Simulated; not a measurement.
# Equation of state of NbN from a dense series

```
CELL_PARAMETERS angstrom
2.96700 0.00000 0.00000
-1.48350 2.56950 0.00000
0.00000 0.00000 5.53800
ATOMIC_POSITIONS crystal
Nb 0.33333 0.66667 0.25000
Nb 0.66667 0.33333 0.75000
N 0.00000 0.00000 0.00000
N 0.00000 0.00000 0.50000
```

Atoms are numbered in the order listed.

The cell comes from COD entry 1539168, which wasn't checked; take it as a given geometry.

The calculation used DFT, PBEsol, all-electron LAPW, scalar-relativistic.

Sampling and basis: a Γ-centred 14×14×7 k mesh, Fermi–Dirac smearing of 0.05 eV, basis error target 0.5 meV/atom, no spin polarisation.

The cell is scaled evenly. Fractional coordinates are held (clamped ions).

```
V (Å³/atom)  P (GPa)
      9.922    19.30
     10.344     3.13
     10.449    -0.39
     10.555    -3.73
     10.661    -6.89
     10.766    -9.89
     10.977   -15.42
     11.188   -20.38
```

**Question.** Fit a third-order Birch–Murnaghan curve to the pressures.

**Answer.** P = (3B0/2)(y^(7/2) − y^(5/2))[1 + (3/4)(B0′ − 4)(y − 1)] with y = (V0/V)^(2/3) fits within 0.01 GPa for V0 = 10.437 Å³/atom, B0 = 341.1 GPa and B0′ = 4.35.

**Question.** Predict the pressure at the withheld volume, 10.133 Å³/atom.

**Answer.** There y = 1.0199, so the fit gives 10.78 GPa; the run gave 10.78 GPa.

Run times: 9 timed runs behind this (inputs of 4 atoms) took 25 to 35 s of wall time each (median 28 s), on one thread of AMD EPYC 9R45 (Zen 5). Launch command: `dft run input.yaml --threads 1 --pin off --max-ram 6144MiB --backend cpu --events-out ev --progress --plain --runs-dir out`. The hosts were shared, and the program was a development build.
